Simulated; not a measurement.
## GaN: from supercell energies to defect levels (Ga on the N site)

Theory: DFT PBE, scalar-relativistic, plane waves, PAW. Run with 420 eV cutoff, 2×2×2 k-mesh, Gaussian smearing of 0.01 eV, collinear spin in charge -1 alone.

Host crystal, relaxed:

```
Ga N
1.0
     3.21837    0.00000    0.00000
    -1.60919    2.78719    0.00000
     0.00000    0.00000    5.24317
Ga N
2 2
Cartesian
  1.6092 0.9291 2.6170
  0.0000 1.8581 5.2386
  1.6092 0.9291 4.5923
  0.0000 1.8581 1.9707
```

The Ga on the N site was set at (0.667, 0.333, 0.876) of the host cell, in a supercell of 48 sites (564 Å³), relaxed at fixed cell in each charge q. The host's Kohn–Sham gap is 1.71 eV and its static dielectric constant 10.9 (mean). For each charge: the supercell's free energy over the neutral one with q electrons exchanged at the valence band top, F(q) − F(0) + qE_v; the image-charge term; and the term that aligns the potential far from the defect with the host's.

```tsv
q	F(q) − F(0) + qE_v (eV)	image charge (eV)	alignment (eV)
0	0.000	0.000	0.000
-1	1.752	0.227	-0.273
-2	3.715	0.910	-0.622
```

Q: Add the terms and find the levels between neighbouring charges, ε(q/q′) = [A(q′) − A(q)]/(q − q′), with and without the two corrections.

A: A(q): 0.000 eV for 0, 1.706 eV for -1, 4.002 eV for -2.
| level | corrected (eV over E_v) | uncorrected (eV) |
| --- | --- | --- |
| (0/-1) | 1.71 | 1.75 |
| (-1/-2) | 2.30 | 1.96 |

As a check, a point charge in a simple cubic cell of this volume has q²αe²/(2εL) = 0.227 q² eV (e² = 14.40 eV Å, α = 2.837, L = 8.26 Å); the shape of the real cell and the anisotropy of ε can change it somewhat. The term grows as q², so it pushes donor levels down and acceptor levels up. The program doubts the alignment for q = -1, -2, so levels beside it are uncertain by about that term.

Q: Which of these charges is lowest with the Fermi level at the valence band top, at mid-gap and at the conduction band bottom?

A: The line A(q) + qE_F that lies lowest gives the charge: 0 at E_F = 0.00 eV, 0 at E_F = 0.86 eV, -1 at E_F = 1.71 eV. (-1/-2) falls outside this Kohn–Sham gap, so the change of charge isn't reached within it; the real gap is usually wider and may hold a localised level, while a level that comes from a carrier in the host's bands only marks the band edge and moves with it. In charge 0, -1 the cell has partly filled levels, from a carrier spread over the host's bands, a defect level that the small cell broadens into a band, or a degenerate defect level that the symmetric start can't split, so the levels beside it are doubtful. In charge -2 the extra carrier may sit in the host's bands, sampled away from their edge; a term of -0.58 eV would put the level beside it at that edge (it also undoes corrections that don't apply to a spread carrier) and isn't included above. Without the alignment that the program doubts, the level (0/-1) would lie at 1.98 eV, outside the gap, so these runs don't decide whether the defect changes charge there. Charges beyond those computed could lie lower near the band edges.

Q: The neutral defect forms at 6.75 eV with atoms taken from and returned to the elements. What are the formation energies at those three Fermi levels, and what share of sites would hold the defect at 1200 K with E_F at mid-gap, if the host still stood at that temperature?

A: E_f = E_f(0) + A(q) + qE_F = 6.75, 6.75, 6.75 eV. In the dilute limit the share is exp(−E_f/k_BT) = exp(−6.755/0.1034) = 4.3×10⁻²⁹, leaving out degeneracy and vibrational entropy. Both elements stand at their elemental potentials, a limit that the host or competing compounds often put out of reach. The small cell and the narrow Kohn–Sham gap leave errors of tenths of an eV or more, which change the share by orders of magnitude.

Cost: 4 runs of about 29 core-minutes in all, on Arm Neoverse V1 (shared hosts).